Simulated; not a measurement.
# NiCl2: what changed settings do, part 2 of 2

Aim: change settings of a sound input for NiCl2 at random, sound and unsound, see how each run ends, and step back from each failure until it runs.

DFT PBE, scalar-relativistic, plane waves, PAW for the reference; the trials change it, as their inputs show. The steps go on from the part before.

These settings were drawn at random to show what each does; none of the numbers is a converged property of the crystal.

The input of step 2, to which the differences refer:

```yaml
crystal:
  lattice:
    - [1.7415007618, 1.0054559336, 5.8]
    - [-1.7415007618, 1.0054559336, 5.8]
    - [0.0, -2.0109118672, 5.8]
  atoms:
    - { symbol: Ni, position: [0.0, 0.0, 0.0], spin: 2.0 }
    - { symbol: Cl, position: [0.2551, 0.2551, 0.2551] }
    - { symbol: Cl, position: [0.7449, 0.7449, 0.7449] }
basis:
  ecutwfc: 420
kpoints:
  mp_grid: { grid: [6, 6, 6] }
hamiltonian:
  xc: pbe
scf:
  occupations: { method: gaussian, width: 0.1 }
  lower_state_search: "off"
output:
  forces: true
  stress: true
  eigenvalues: true
  populations: true
magnetization:
  spin_polarized: true
```

## 6. Trial 4

Contents of input.yaml:

```yaml
crystal:
  lattice:
    - [1.7415007618, 1.0054559336, 5.8]
    - [-1.7415007618, 1.0054559336, 5.8]
    - [0.0, -2.0109118672, 5.8]
  atoms:
    - { symbol: Ni, position: [0.0, 0.0, 0.0], spin: 1.64 }
    - { symbol: Cl, position: [0.2551, 0.2551, 0.2551], spin: 0.23 }
    - { symbol: Cl, position: [0.7449, 0.7449, 0.7449], spin: 0.23 }
basis:
  ecutwfc: 420
kpoints:
  mp_grid: { grid: [3, 3, 3] }
hamiltonian:
  xc: pbe
  hubbard: { sites: [{ species: Ni, l: d, u_eff: 4.6 }] }
scf:
  occupations: { method: fermi_dirac }
  lower_state_search: "off"
output:
  forces: true
  stress: true
  eigenvalues: true
  populations: true
magnetization:
  spin_polarized: true
```

Run with:

```bash
$ dft run input.yaml --threads 1 --pin off --max-ram 1331MiB --backend cpu --events-out ev --progress --plain --runs-dir out
```

Output:

```text
Warning: RAYON_NUM_THREADS=1 ignored (pool sized by the plan → 1); use --threads N
basis.fft_grid_basis auto: the FFT boxes are laid along the combinations [[1, 0, -1], [0, 1, -1], [0, 0, 1]] of the cell's own vectors, 3.483, 3.483 and 6.139 Å long. The dense box has 24×24×45 points. Along the cell's own vectors, as sized, it would have 45×45×45, 3.52 times as many. Of the 12 symmetry operations that the crystal satisfies within crystal.symmetry.tolerance (time reversal apart; of a slab, those that keep its plane) the dense box along the cell's own vectors carries 12, and the one as laid loses 8 of those. basis.fft_grid_basis: typed keeps the cell's own vectors: state it where this run's energies or levels are differenced outside the engine with another run's, or held beside a run that keeps those vectors.
Ni: projections on atomic orbitals take those of the free atom [Ne] 3s2 3p6 3d8 4s2, of charge +0.00 (hamiltonian.pseudopotentials.projection_atoms); the dataset's partial waves leave at most 1.6e-6 of an orbital's norm unspanned inside its sphere
Cl: projections on atomic orbitals take those of the free atom [Ne] 3s2 3p5, of charge +0.00 (hamiltonian.pseudopotentials.projection_atoms); the dataset's partial waves leave at most 2.1e-7 of an orbital's norm unspanned inside its sphere
Engine: dft, x86_64-unknown-linux-gnu
Pseudopotentials: kind: paw
Pseudopotential: Ni, paw, valence charge 18, recommended cutoff 420 eV (normal), Ni.paw
Pseudopotential: Cl, paw, valence charge 7, recommended cutoff 420 eV (normal), Cl.paw
Functional definition: PBE
  parameter kappa = 0.804
  parameter beta = 0.06672455060314922
  exchange = pbe_x(kappa = kappa, mu = beta*pi^2/3)
  correlation = pbe_c(beta = beta)
Crystal: 3 atoms, lattice volume = 60.935 Å³
Basis set: ecut = 420 eV, 1207 PW (Γ), FFT grids on a1−a3, a2−a3, a3, exchange–correlation on 48×48×90 points (8 copies of the dense FFT grid, shifted against one another)
Bands: 22, of which v1, the nominal top of the filled ones, is band 16 counted from 1 (15 counted from 0)
Symmetry: 12 space group operations
Space group: R-3m (ITA 166), of the structure as read, at distance tolerance 3.9e-5 Å
Magnetic group: BNS 166.97 (UNI 1327), of the structure as read, at distance tolerance 3.9e-5 Å
k-points: 6 of 27
Non-local potential: Ni, projectors of the file, l = 0: 3, l = 1: 2, l = 2: 3, l = 3: 1
Non-local potential: Cl, projectors of the file, l = 0: 2, l = 1: 2, l = 2: 2
PAW form: soft (Blöchl's): semilocal exchange-correlation on the pseudo side does not see the compensation charge
PAW one-centre angular grid: Ni, 590 points (default); XC on 64 Gauss nodes
PAW one-centre angular grid: Cl, 110 points (default); XC on 64 Gauss nodes
Initial density: superposition of atomic densities (chi_scale 0.1, normalization cell, long waves kept (reshape's long-wave potential 0.26 eV rms))
Starting moments: Σ|m| = 2.1 μB on 3 of 3 sites
Initial wavefunctions: pseudopotential atomic-orbital guess
Functional: x = pbe(κ = 0.804, μ = 0.2195149727645171), c = pbe(β = 0.06672455060314922)
SCF iter   1: F=—  HF=-8010.202574 eV  |F-HF|=—  |Δ(HF+E_count)|=         —  Δρ=2.56e-1 (↑7.96e-2 ↓2.56e-1)  dr2=6.75e1  dr2_m=4.57e0  M=0.889 μB ∫|m|=0.908 μB  β_m=0.30  ethr=3.10e-3  ⟨swp⟩=5.5  Hψ=1183  notcnv=0
preconditioner: auto → Kerker (q_TF=auto, 2.451 Å⁻¹)  [metal: Δε(μ)=0.009 eV  Ē_g=13.967 eV  σ=0.100 eV  W_gap=0.02  n_scr=16 (ndim 8)  ℏωp=23.3 eV  f_vac=0.075  D(μ)=5.55/eV (n_scr^D=60)]
spin=Collinear: Kerker preconditioning applied to the charge; magnetization (m = ρ↑ − ρ↓) channel mixes plain (no charge-response kernel on spin).
SCF iter   2: F=—  HF=-7999.634166 eV  |F-HF|=—  |Δ(HF+E_count)|=    1.06e1  Δρ=4.62e-2 (↑2.44e-2 ↓4.62e-2)  dr2=6.45e0  dr2_m=2.00e-1  M=1.705 μB ∫|m|=1.729 μB  β_m=0.30  ethr=3.10e-3  ⟨swp⟩=3.8  Hψ=790  notcnv=0  defer=12
SCF iter   3: F=—  HF=-7998.720080 eV  |F-HF|=—  |Δ(HF+E_count)|=   9.14e-1  Δρ=3.78e-2 (↑1.87e-2 ↓3.78e-2)  dr2=1.83e0  dr2_m=2.08e-1  M=1.954 μB ∫|m|=1.983 μB  β_m=1.00  ethr=3.10e-3  ⟨swp⟩=2.5  Hψ=505  notcnv=0  defer=12
SCF iter   4: F=—  HF=-7998.611892 eV  |F-HF|=—  |Δ(HF+E_count)|=   1.08e-1  Δρ=1.57e-2 (↑1.57e-2 ↓1.49e-2)  dr2=4.25e-1  dr2_m=9.01e-2  M=1.996 μB ∫|m|=2.057 μB  β_m=0.30  ethr=3.10e-3  ⟨swp⟩=2.8  Hψ=613  notcnv=0  defer=12
SCF iter   5: F=—  HF=-7999.239046 eV  |F-HF|=—  |Δ(HF+E_count)|=   6.27e-1  Δρ=5.38e-2 (↑9.01e-3 ↓5.38e-2)  dr2=1.76e0  dr2_m=4.40e-1  M=2.000 μB ∫|m|=2.067 μB  β_m=0.30  ethr=1.33e-3  ⟨swp⟩=3.2  Hψ=487  notcnv=0  defer=12
SCF iter   6: F=—  HF=-7999.265884 eV  |F-HF|=—  |Δ(HF+E_count)|=   2.68e-2  Δρ=2.28e-2 (↑1.04e-2 ↓2.28e-2)  dr2=1.37e-1  dr2_m=1.46e-1  M=2.000 μB ∫|m|=2.061 μB  β_m=0.30  ethr=1.33e-3  ⟨swp⟩=3.2  Hψ=495  notcnv=0  defer=12
SCF iter   7: F=—  HF=-7999.518323 eV  |F-HF|=—  |Δ(HF+E_count)|=   2.52e-1  Δρ=2.29e-2 (↑2.29e-2 ↓1.92e-2)  dr2=9.64e-1  dr2_m=2.63e-3  M=2.000 μB ∫|m|=2.054 μB  β_m=1.00  ethr=4.28e-4  ⟨swp⟩=3.2  Hψ=570  notcnv=0  defer=12
SCF iter   8: F=—  HF=-7999.451710 eV  |F-HF|=—  |Δ(HF+E_count)|=   6.66e-2  Δρ=1.36e-2 (↑1.36e-2 ↓8.22e-3)  dr2=1.12e-2  dr2_m=6.56e-2  M=2.000 μB ∫|m|=2.060 μB  β_m=0.30  ethr=4.28e-4  ⟨swp⟩=3.0  Hψ=508  notcnv=0  defer=12
SCF iter   9: F=—  HF=-7999.509973 eV  |F-HF|=—  |Δ(HF+E_count)|=   5.83e-2  Δρ=1.15e-2 (↑8.95e-3 ↓1.15e-2)  dr2=6.73e-3  dr2_m=5.78e-2  M=2.000 μB ∫|m|=2.059 μB  β_m=0.30  ethr=3.50e-5  ⟨swp⟩=2.7  Hψ=443  notcnv=0  defer=12
SCF iter  10: F=—  HF=-7999.548545 eV  |F-HF|=—  |Δ(HF+E_count)|=   3.86e-2  Δρ=8.73e-3 (↑7.45e-3 ↓8.73e-3)  dr2=2.05e-3  dr2_m=3.61e-2  M=2.000 μB ∫|m|=2.056 μB  β_m=0.30  ethr=2.10e-5  ⟨swp⟩=2.0  Hψ=358  notcnv=0  defer=12
[... 3 lines left out ...]
SCF iter  14: F=—  HF=-7999.607666 eV  |F-HF|=—  |Δ(HF+E_count)|=   8.30e-3  Δρ=7.95e-3 (↑8.02e-4 ↓7.95e-3)  dr2=3.26e-2  dr2_m=1.07e-2  M=2.000 μB ∫|m|=2.050 μB  β_m=0.30  ethr=5.51e-6  ⟨swp⟩=1.0  Hψ=252  notcnv=0  defer=12
Mixer restart at iter 14: flushing history
spin-set hold released at iteration 14 (site moments contracting): the magnetisation degrees of freedom join the quasi-Newton model from the next iteration; the mixer history was flushed
SCF iter  15: F=—  HF=-7999.608044 eV  |F-HF|=—  |Δ(HF+E_count)|=   3.78e-4  Δρ=4.39e-3 (↑1.70e-3 ↓4.39e-3)  dr2=9.50e-3  dr2_m=4.92e-3  M=2.000 μB ∫|m|=2.049 μB  β_m=0.50  ethr=5.51e-6  ⟨swp⟩=2.0  Hψ=471  notcnv=0  defer=12
SCF iter  16: F=—  HF=-7999.610014 eV  |F-HF|=—  |Δ(HF+E_count)|=   1.97e-3  Δρ=2.75e-3 (↑3.02e-4 ↓2.75e-3)  dr2=6.53e-3  dr2_m=1.04e-3  M=2.000 μB ∫|m|=2.046 μB  β_m=0.51  ethr=5.51e-6  ⟨swp⟩=2.0  Hψ=401  notcnv=0  defer=12
SCF iter  17: F=—  HF=-7999.609018 eV  |F-HF|=—  |Δ(HF+E_count)|=   9.96e-4  Δρ=4.99e-4 (↑3.40e-4 ↓4.99e-4)  dr2=4.39e-4  dr2_m=1.95e-5  M=2.000 μB ∫|m|=2.044 μB  β_m=0.76  ethr=5.51e-6  ⟨swp⟩=2.1  Hψ=430  notcnv=0  defer=12
SCF iter  18: F=—  HF=-7999.609092 eV  |F-HF|=—  |Δ(HF+E_count)|=   7.37e-5  Δρ=9.74e-5 (↑8.00e-5 ↓9.74e-5)  dr2=5.97e-5  dr2_m=1.58e-6  M=2.000 μB ∫|m|=2.044 μB  β_m=0.88  ethr=1.37e-6  ⟨swp⟩=2.2  Hψ=447  notcnv=0  defer=12
SCF iter  19: F=—  HF=-7999.609093 eV  |F-HF|=—  |Δ(HF+E_count)|=   5.27e-7  Δρ=1.08e-4 (↑4.79e-5 ↓1.08e-4)  dr2=2.31e-5  dr2_m=8.43e-7  M=2.000 μB ∫|m|=2.044 μB  β_m=0.94  ethr=1.86e-7  ⟨swp⟩=1.4  Hψ=294  notcnv=0  defer=12
SCF iter  20: F=—  HF=-7999.609094 eV  |F-HF|=—  |Δ(HF+E_count)|=   1.75e-6  Δρ=3.00e-5 (↑3.00e-5 ↓2.00e-5)  dr2=2.16e-6  dr2_m=4.80e-8  M=2.000 μB ∫|m|=2.044 μB  β_m=0.97  ethr=7.23e-8  ⟨swp⟩=2.1  Hψ=308  notcnv=0  defer=12
SCF iter  21: F=—  HF=-7999.609095 eV  |F-HF|=—  |Δ(HF+E_count)|=   1.19e-6  Δρ=1.06e-5 (↑7.77e-6 ↓1.06e-5)  dr2=1.86e-7  dr2_m=2.02e-9  M=2.000 μB ∫|m|=2.044 μB  β_m=0.98  ethr=6.76e-9  ⟨swp⟩=2.0  Hψ=360  notcnv=0  defer=12
SCF iter  22: F=-7999.609096 eV  HF=-7999.609096 eV  |F-HF|=1.78e-8  |Δ(HF+E_count)|=   1.70e-7  Δρ=1.97e-6 (↑1.44e-6 ↓1.97e-6)  dr2=6.66e-9  dr2_m=2.64e-10  M=2.000 μB ∫|m|=2.044 μB  ethr=3.13e-10  ⟨swp⟩=10.4  Hψ=1299  notcnv=0
SCF 1 converged in 22 iterations: F = -7999.609096 eV  dr2 = 6.66e-9
SCF converged after 22 iterations
Magnetization: 2.0000 μB (17.0000 up, 15.0000 down)
Absolute magnetization: 2.0422 μB (∫|ρ↑−ρ↓|, with the PAW one-centre terms)
Spin contamination: 0.0023 ħ² per cell (⟨S²⟩ above its minimum at these occupations)
Per-site moments (μB) at R_I (Å): [(1.6268420583636853, 1.0016868670270522), (0.1511659704835075, 1.0016868670270525), (0.15116597048350724, 1.0016868670270522)]
Free energy (F): -7999.609096 eV
Harris-Foulkes:  -7999.609096 eV  (|F-HF|=1.78e-8)
Internal energy: -7999.609093 eV  (E = F + TS)
E sigma→0 (E₀):  -7999.609094 eV
Entropy (-TS):   -0.000003 eV (-0.001 meV/atom)
Fermi energy:    5.804992 eV
--- Per-component energies (eV) ---
  E_band       = -552.032641
  E_kinetic    = 596.967208
  E_local      = -6241.433819  (includes V_loc(G=0)·N_el)
  E_nonlocal   = 698.518319
  E_hartree    = 2641.239477
  E_xc         = -295.890493
  E_vxc        = -349.163338  (∫ρ·V_xc dr)
  E_hubbard    = 0.792525  (on-site DFT+U / exact-exchange correction)
  E_vhub       = -17.670403  (the Hubbard potential's part of the band-sum identity)
  E_paw        = -2950.605345  (= ΣΔE_a)
  E_vpaw       = -521.728254  (= ΣTr[D̂ρ^β])
  E_aug_tail   = 0.000706  (compensation charges beyond the density's cutoff)
  E_ewald      = -2449.197670
  E_smearing   = -0.000003  (= −TS)
  E_closure    = 0.000000  (closes the sum)
  Σ components = -7999.609096   (vs F -7999.609096, Δ=0.00e0)
--- Forces (eV/Å), atoms counted from 1 ---
  atom   1  Ni    -0.00000000     0.00000000    -0.00000000
  atom   2  Cl     0.00000000     0.00000000     0.24820957
  atom   3  Cl     0.00000000    -0.00000000    -0.24820957
  max |Σ_I F_I| component: 8.22e-31 eV/Å
--- Stress (GPa, compression-positive) ---
        1.814488       0.000000       0.000000
        0.000000       1.814488       0.000000
        0.000000       0.000000       0.345907
  P = ⅓ Tr σ = 1.3250 GPa (13.250 kbar)
--- Band table (eV; the first three rows and the last of 12) ---
  k-point 0 ↑: bands = ["-99.4069", "-59.7824", "-59.7824", "-59.7544", "-10.2896", "-9.2893", "-1.0221", "-1.0221", "-0.6314", "0.5196", "0.5196", "1.5869", "3.8313", "3.8313", "3.9329", "4.4591", "4.4591", "9.6495", "11.3811", "14.3150", "14.3150", "16.0646"]
  k-point 1 ↑: bands = ["-99.4068", "-59.7841", "-59.7828", "-59.7542", "-9.6433", "-9.1934", "-0.9338", "-0.7773", "-0.2486", "0.2566", "0.6405", "1.2842", "1.8450", "2.5768", "3.0286", "3.9461", "4.2496", "10.9940", "12.5151", "14.4167", "14.9823", "15.0374"]
  k-point 2 ↑: bands = ["-99.4068", "-59.7841", "-59.7828", "-59.7542", "-9.6172", "-9.2213", "-0.9278", "-0.7366", "-0.2925", "0.2267", "0.6407", "1.1559", "1.8107", "2.6616", "2.9207", "4.3122", "4.3918", "10.6032", "11.8797", "13.7825", "15.0436", "15.1683"]
  k-point 5 ↓: bands = ["-97.3422", "-57.7650", "-57.7635", "-57.7471", "-9.3498", "-9.0033", "0.0726", "1.0226", "1.2713", "1.5248", "2.0977", "2.7900", "3.1424", "3.3274", "3.3310", "7.1715", "7.3612", "10.9555", "12.7393", "13.8203", "14.6429", "15.3474"]
Occupation matrices written to <dir>
--- Löwdin populations: 3 sites ---
  site symbol       q [e]    m [muB]
     0     Ni     16.9554     1.5860
     1     Cl      7.4421     0.2091
     2     Cl      7.4421     0.2091
  spilling = 0.005013 (of n_electrons = 32.000000)
```

Run time: 20 s. Hardware: 1 thread of an x86-64 CPU, shared host; peak memory 0.33 GiB.

The run converges in 22 SCF iterations on 6 irreducible k-points: pressure 1.32 GPa, largest force 0.248 eV/Å, gap between the k-points 2.65 eV, cell moment 2.00 μB. Under a U the state reached may not be the lowest.

## 7. Trial 5

Contents of input.yaml:

```yaml
crystal:
  lattice:
    - [1.7415007618, 1.0054559336, 5.8]
    - [-1.7415007618, 1.0054559336, 5.8]
    - [0.0, -2.0109118672, 5.8]
  atoms:
    - { symbol: Ni, position: [0.0, 0.0, 0.0] }
    - { symbol: Xx, position: [0.2551, 0.2551, 0.2551] }
    - { symbol: Cl, position: [0.7449, 0.7449, 0.7449] }
basis:
  ecutwfc: 420
kpoints:
  mp_grid: { grid: [1, 4, 1], shift: [0, 0, 0.5] }
hamiltonian:
  xc: pbe
scf:
  occupations: { method: gaussian, width: 0.1 }
  max_iter: 99
output:
  forces: true
  stress: true
  eigenvalues: true
```

Run with:

```bash
$ dft run input.yaml --threads 1 --pin off --max-ram 1331MiB --backend cpu --events-out ev --progress --plain --runs-dir out
```

Output:

```text
Error: YAML parse error: error: line 8 column 17: `Xx` is not an element symbol (H … Og, case-exact)
  --> <input>:8:17
   |
 6 |   atoms:
 7 |     - { symbol: Ni, position: [0.0, 0.0, 0.0] }
 8 |     - { symbol: Xx, position: [0.2551, 0.2551, 0.2551] }
   |                 ^ `Xx` is not an element symbol (H … Og, case-exact)
 9 |     - { symbol: Cl, position: [0.7449, 0.7449, 0.7449] }
10 | basis:
   |
```

It took 0.1 s on 1 thread, shared host; peak memory 0.04 GiB.

The program refuses the input.

## 8. Trial 5, with the structure set back

Contents of input.yaml:

```yaml
crystal:
  lattice:
    - [1.7415007618, 1.0054559336, 5.8]
    - [-1.7415007618, 1.0054559336, 5.8]
    - [0.0, -2.0109118672, 5.8]
  atoms:
    - { symbol: Ni, position: [0.0, 0.0, 0.0], spin: 1.64 }
    - { symbol: Cl, position: [0.2551, 0.2551, 0.2551], spin: 0.23 }
    - { symbol: Cl, position: [0.7449, 0.7449, 0.7449], spin: 0.23 }
basis:
  ecutwfc: 420
kpoints:
  mp_grid: { grid: [1, 4, 1], shift: [0, 0, 0.5] }
hamiltonian:
  xc: pbe
scf:
  occupations: { method: gaussian, width: 0.1 }
  lower_state_search: "off"
  max_iter: 99
output:
  forces: true
  stress: true
  eigenvalues: true
  populations: true
magnetization:
  spin_polarized: true
```

Run with:

```bash
$ dft run input.yaml --threads 1 --pin off --max-ram 1331MiB --backend cpu --events-out ev --progress --plain --runs-dir out
```

Output (excerpt; [...] marks lines left out):

```text
Warning: crystal.symmetry: narrowed to the stabiliser of the k-point mesh — unitary ops 12 → 2; excluded 10 operations that carry a point of the 1×4×1 mesh (shift [0, 0, 0.5]) off the mesh (the run samples exactly the mesh kpoints.mp_grid names, as under crystal.symmetry.detect: false, [...]
Warning: RAYON_NUM_THREADS=1 ignored (pool sized by the plan → 1); use --threads N
[...]
Pseudopotentials: kind: paw
Pseudopotential: Ni, paw, valence charge 18, recommended cutoff 420 eV (normal), Ni.paw
Pseudopotential: Cl, paw, valence charge 7, recommended cutoff 420 eV (normal), Cl.paw
Functional definition: PBE
[...]
Crystal: 3 atoms, lattice volume = 60.935 Å³
Basis set: ecut = 420 eV, 1207 PW (Γ), FFT grids on a1−a3, a2−a3, a3, exchange–correlation on 48×48×90 points (8 copies of the dense FFT grid, shifted against one another)
Bands: 22, of which v1, the nominal top of the filled ones, is band 16 counted from 1 (15 counted from 0)
Symmetry: 2 space group operations
k-points: 3 of 4
[...]
Starting moments: Σ|m| = 2.1 μB on 3 of 3 sites
[...]
Magnetization: 2.0000 μB (17.0000 up, 15.0000 down)
Absolute magnetization: 2.0647 μB (∫|ρ↑−ρ↓|, with the PAW one-centre terms)
Spin contamination: 0.0028 ħ² per cell (⟨S²⟩ above its minimum at these occupations)
Per-site moments (μB) at R_I (Å): [(1.5401614991878156, 1.0016868670270522), (0.19205706316713997, 1.0016868670270525), (0.19205706316713983, 1.0016868670270522)]
Free energy (F): -8002.442556 eV
[...]
E sigma→0 (E₀):  -8002.442556 eV
Fermi energy:    5.625153 eV
[...]
--- Forces (eV/Å), atoms counted from 1 ---
  atom   1  Ni     0.00000000     0.00000000     0.00000000
  atom   2  Cl     0.19018614    -0.04426959     0.87428038
  atom   3  Cl    -0.19018614     0.04426959    -0.87428038
[...]
--- Stress (GPa, compression-positive) ---
       -6.711542      -2.955598      -1.311863
       -2.955595      -8.333864      -0.218855
       -1.311845      -0.218842      -5.601112
  P = ⅓ Tr σ = -6.8822 GPa (-68.822 kbar)
--- Band table (eV; the first three rows and the last of 6) ---
[... band rows left out ...]
[...]
--- Löwdin populations: 3 sites ---
  site symbol       q [e]    m [muB]
     0     Ni     16.9441     1.4829
     1     Cl      7.4451     0.2627
     2     Cl      7.4451     0.2627
  spilling = 0.005178 (of n_electrons = 32.000000)
```

Run time: 13 s. Hardware: 1 thread of an x86-64 CPU, shared host; peak memory 0.31 GiB.

The run converges in 19 SCF iterations on 3 irreducible k-points: energy 622 meV per atom below the reference, pressure -6.88 GPa, largest force 0.896 eV/Å, gap between the k-points 1.40 eV, cell moment 2.00 μB. It warns that the mesh lowers the symmetry.

## 9. Results

This closing draws on all 2 parts.

```
trial                                                                                                                       keys drawn  first outcome       set back  last run, energy against the reference (per atom)  its CPU time
    1                                                                                                     the k-points, the functional      converged           none                                                n/a         6.3 s
    2                                                    the structure, the dispersion correction, the wavefunction cutoff, the mixing        refused           none                                                n/a   under 0.1 s
    3  the wavefunction cutoff, the SCF limits, the k-points, the occupations, the search for lower states, the solver, the functional      converged           none                                                n/a         3.9 s
    4                                                                                  the Hubbard term, the k-points, the occupations      converged           none                                                n/a           9 s
    5                                                                                                      the structure, the k-points        refused  the structure                                           -622 meV         5.5 s
```

Of the 5 drawn inputs in this table 3 converged at once. Energies (at zero smearing) are compared only where functional, U, dispersion, potentials, charge, fields and number of atoms are the reference's. Settings here are deliberately varied, not converged.
